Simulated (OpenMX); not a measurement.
TaSe2 under changes of volume

One of the cells (23.939 Å³/atom); the others are scaled copies at fixed shape and fractional positions:

```
CELL_PARAMETERS angstrom
3.53309 0.00000 0.00000
-1.76655 3.05975 0.00000
0.00000 0.00000 6.64331
ATOMIC_POSITIONS crystal
Ta 0.00000 0.00000 0.00000
Se 0.33333 0.66667 0.24661
Se 0.66667 0.33333 0.75339
```

The cell is a database's computed one.

| Quantity | Value |
| --- | --- |
| Program | OpenMX 3.8.5 |
| Functional | PBE |
| Potentials or basis | OpenMX 2013 PBE set, Ta7.0-s3p2d2f1, Se7.0-s3p2d2, fixed grid of 35 × 35 × 75 points |
| k mesh | 9 × 9 × 5 |
| Occupations | fermi-dirac, width 0.05 eV |
| Spin | no spin polarisation |

| volume (Å³/atom) | energy over the lowest point (meV/atom) | largest force (eV/Å) |
| --- | --- | --- |
| 22.061 | 43.49 | 1.352 |
| 22.531 | 22.02 | 0.994 |
| 23.000 | 8.08 | 0.662 |
| 23.939 | 0.00 | 0.069 |
| 24.408 | ? | ? |
| 24.878 | 14.24 | 0.441 |

Question: What does the run at 24.408 Å³/atom give?

Answer: Energy over the lowest point 4.60 meV/atom; largest force 0.196 eV/Å.

Worked out: A Birch-Murnaghan fit of order 3 (a polynomial in V^(-2/3)) to the other rows has its minimum at 23.78 Å³/atom with B0 = V·E''(V) = 99 GPa and B' = 4.1 at fixed shape and positions, which overstates the stiffness. It gives 4.59 meV/atom at 24.408 Å³/atom, against the run's 4.60.

Energies are extrapolated to zero smearing.

Caveats: this functional lacks dispersion, which binds the layers, so the pressure and a relaxed spacing across them are unreliable; the basis of atomic orbitals isn't converged, which shifts pressures, moduli and gaps; forces of over 1 eV/Å show positions far from the minimum, so gaps and moduli don't describe the material at rest (some runs).

Timing: 6 timed runs behind this (PBE single point; inputs of 3 atoms) took 1.7 to 2.2 min of wall time each (median 1.9 min), on one thread of Arm Neoverse V1. Launch command: `openmx TaSe2.dat -nt 1 > TaSe2.std`. The hosts were shared with other jobs.
